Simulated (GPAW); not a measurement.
Input of a GPAW 26.7.0 run:

Contents of run.py:

```python
from ase import Atoms
from ase.eos import EquationOfState
from ase.io import Trajectory
from ase.units import GPa
from gpaw import GPAW, PW, setup_paths

setup_paths.insert(0, '.')

atoms = Atoms(['Se', 'Se', 'Se', 'Se', 'Ga', 'Ga', 'Ga', 'Ga'],
              cell=[[3.742, 0.0, 0.0],
                    [-1.871, 3.240667061, 0.0],
                    [0.0, 0.0, 15.919]],
              scaled_positions=[[0.6666666667, 0.3333333333, 0.4],
                                [0.3333333333, 0.6666666667, 0.9],
                                [0.6666666667, 0.3333333333, 0.1],
                                [0.3333333333, 0.6666666667, 0.6],
                                [0.6666666667, 0.3333333333, 0.823],
                                [0.3333333333, 0.6666666667, 0.323],
                                [0.6666666667, 0.3333333333, 0.677],
                                [0.3333333333, 0.6666666667, 0.177]],
              pbc=True)

traj = Trajectory('eos.traj', 'w')
volumes, energies = [], []
for x in [0.94, 0.96, 0.98, 1.0, 1.02, 1.04, 1.06]:
    a = atoms.copy()
    a.set_cell(atoms.cell * x**(1 / 3), scale_atoms=True)
    calc = GPAW(mode=PW(600),
                xc='PBEsol',
                kpts={'size': (7, 7, 2), 'gamma': True},
                occupations={'name': 'fermi-dirac', 'width': 0.05},
                nbands=35,
                convergence={'density': 1e-05, 'energy': 1e-05},
                maxiter=150,
                txt=f'eos-{x:.2f}.txt')
    a.calc = calc
    energies.append(a.get_potential_energy(force_consistent=True))
    volumes.append(a.get_volume())
    p = -a.get_stress()[:3].mean() / GPa
    calc.write(f'eos-{x:.2f}.gpw')
    traj.write(a)
    print(f'{x:.2f} {volumes[-1]:10.4f} A^3 {energies[-1]:14.6f} eV {p:9.3f} GPa', flush=True)

v0, e0, B = EquationOfState(volumes, energies, eos='birchmurnaghan').fit()
print(f'V0 = {v0:.4f} A^3, E0 = {e0:.6f} eV, B0 = {B / GPa:.2f} GPa')
```

Potentials or basis: PAW data sets generated in the run's folder for this functional, pw.

The run is started by

```sh
$ gpaw-setup -f PBEsol Ga Se
$ OMP_NUM_THREADS=1 python run.py
```

Task: Predict the equilibrium volume.

Result: 24.41 Å³/atom.

Task: Estimate the bulk modulus at fixed shape and positions.

Result: 62 GPa.

Task: Predict the pressure derivative of the bulk modulus.

Result: 4.6.

Energy against volume, from the lowest point:
```
volume (Å³/atom)  energy (meV/atom)
          22.683              27.09
          23.165              13.39
          23.648               4.64
          24.130               0.34
          24.613               0.00
          25.096               3.21
          25.578               9.59
```

Caveat: the cell was scaled at fixed shape and fractional positions, which overstates the stiffness of a crystal with free parameters, most of all of layers and chains; this functional lacks dispersion, which binds the layers, so the pressure and a relaxed spacing across them are unreliable.

Run time: the PBEsol equation of state behind this (8 atoms in its input) took 9.3 min of wall time on one thread of Arm Neoverse V2. The host was shared with other jobs, which can slow a run.
